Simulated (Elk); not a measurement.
Files that Elk wrote for GdAl, in atomic units. Method: Elk 11.2.3 with local patches, DFT, PBE, all-electron APW+lo, Dirac cores, scalar-relativistic bands.

```
CELL_PARAMETERS angstrom
3.62796 0.00000 0.00000
0.00000 3.62796 0.00000
0.00000 0.00000 3.62796
ATOMIC_POSITIONS crystal
Gd 0.00000 0.00000 0.00000
Al 0.50000 0.50000 0.50000
```

The cell is the one relaxed in the Materials Project (mp-12753), not relaxed further here; entries there can be hypothetical.

Sampling and basis: a Γ-centred 8×8×8 k mesh, Fermi–Dirac smearing of 0.0544 eV, R·Kmax = 8 on the mean sphere radius, lmax = 10, spin-polarised from start moments Gd1 up, ending with a cell moment of 7.03 μB; Elk's stock basis has no local orbital for empty d or f shells, so empty levels can lie too high; no run of a second program bears this one out, and levels, gaps and moments can depend on Elk's basis and start.

Where the f shell is localised, expect the real compound to differ from this run without U.

LINENGY.OUT

```
Species : 1 (Gd), atom : 1
 APW functions :
  l = 0, energy derivative = 0 :   0.1500000000    
  l = 1, energy derivative = 0 :   0.1500000000    
  l = 2, energy derivative = 0 :   0.1500000000    
  l = 3, energy derivative = 0 :   0.1500000000    
  l = 4, energy derivative = 0 :   0.1500000000    
  l = 5, energy derivative = 0 :   0.1500000000    
  l = 6, energy derivative = 0 :   0.1500000000    
  l = 7, energy derivative = 0 :   0.1500000000    
  l = 8, energy derivative = 0 :   0.1500000000    
  l = 9, energy derivative = 0 :   0.1500000000    
  l = 10, energy derivative = 0 :   0.1500000000    
 local-orbital functions :
  l.o. = 1, l = 0, energy derivative = 0 :   0.1500000000    
  l.o. = 1, l = 0, energy derivative = 1 :   0.1500000000    
  l.o. = 2, l = 1, energy derivative = 0 :   0.1500000000    
  l.o. = 2, l = 1, energy derivative = 1 :   0.1500000000    
  l.o. = 3, l = 2, energy derivative = 0 :   0.1500000000    
  l.o. = 3, l = 2, energy derivative = 1 :   0.1500000000    
  l.o. = 4, l = 3, energy derivative = 0 :   0.1500000000    
  l.o. = 4, l = 3, energy derivative = 1 :   0.1500000000    
  l.o. = 5, l = 3, energy derivative = 0 :   0.1500000000    
  l.o. = 5, l = 3, energy derivative = 0 :   0.1973065099    
  l.o. = 6, l = 0, energy derivative = 0 :   0.1500000000    
  l.o. = 6, l = 0, energy derivative = 0 :   -1.324627836    
  l.o. = 7, l = 1, energy derivative = 0 :   0.1500000000    
  l.o. = 7, l = 1, energy derivative = 0 :  -0.4977387737    
  l.o. = 8, l = 3, energy derivative = 0 :   0.1500000000    
  l.o. = 8, l = 3, energy derivative = 1 :   0.1500000000    
  l.o. = 8, l = 3, energy derivative = 2 :   0.1500000000    
Species : 2 (Al), atom : 1
 APW functions :
  l = 0, energy derivative = 0 :   0.1500000000    
  l = 1, energy derivative = 0 :   0.1500000000    
  l = 2, energy derivative = 0 :   0.1500000000    
  l = 3, energy derivative = 0 :   0.1500000000    
  l = 4, energy derivative = 0 :   0.1500000000    
  l = 5, energy derivative = 0 :   0.1500000000    
  l = 6, energy derivative = 0 :   0.1500000000    
  l = 7, energy derivative = 0 :   0.1500000000    
  l = 8, energy derivative = 0 :   0.1500000000    
  l = 9, energy derivative = 0 :   0.1500000000    
  l = 10, energy derivative = 0 :   0.1500000000    
 local-orbital functions :
  l.o. = 1, l = 0, energy derivative = 0 :   0.1500000000    
  l.o. = 1, l = 0, energy derivative = 1 :   0.1500000000    
  l.o. = 2, l = 1, energy derivative = 0 :   0.1500000000    
  l.o. = 2, l = 1, energy derivative = 1 :   0.1500000000    
  l.o. = 3, l = 1, energy derivative = 0 :   0.1500000000    
  l.o. = 3, l = 1, energy derivative = 0 :   -2.102027894    
  l.o. = 4, l = 1, energy derivative = 0 :   0.1500000000    
  l.o. = 4, l = 1, energy derivative = 1 :   0.1500000000    
  l.o. = 4, l = 1, energy derivative = 2 :   0.1500000000
```

LSJ.OUT

```
Expectation values are computed only over the muffin-tin
Species : 1 (Gd)
 atom : 1
  L :   0.5100805150E-16 -0.5601507700E-18  0.7356322328E-15
  S :    0.000000000       0.000000000       3.476791355    
  J :   0.5100805150E-16 -0.5601507700E-18   3.476791355    
Species : 2 (Al)
 atom : 1
  L :   0.1766184294E-18  0.7477886010E-19 -0.2220829265E-15
  S :    0.000000000       0.000000000     -0.1887163427E-01
  J :   0.1766184294E-18  0.7477886010E-19 -0.1887163427E-01
```

EVALCORE.OUT

```
Species :    1 (Gd), atom :    1
 n =  1, l =  0, k =  1 :   -1838.884411    
 n =  2, l =  0, k =  1 :   -303.0403037    
 n =  2, l =  1, k =  1 :   -287.7015415    
 n =  2, l =  1, k =  2 :   -262.1274581    
 n =  3, l =  0, k =  1 :   -66.77569976    
 n =  3, l =  1, k =  1 :   -60.13419541    
 n =  3, l =  1, k =  2 :   -54.88758628    
 n =  3, l =  2, k =  2 :   -43.43039325    
 n =  3, l =  2, k =  3 :   -42.28741626    
 n =  4, l =  0, k =  1 :   -13.03316587    
 n =  4, l =  1, k =  1 :   -10.44801568    
 n =  4, l =  1, k =  2 :   -9.280834722    
 n =  4, l =  2, k =  2 :   -5.024703281    
 n =  4, l =  2, k =  3 :   -4.813758645    
Species :    2 (Al), atom :    1
 n =  1, l =  0, k =  1 :   -55.06858563    
 n =  2, l =  0, k =  1 :   -3.518238626
```

The reference level, the Fermi level, lies at 0.26755 Ha. How far below it, in eV, is the 3s level of the first atom?

1824.3 eV.

Time and hardware: the Elk run behind this (2 atoms in its input) needed 3 min of wall time on one thread (processor not recorded).
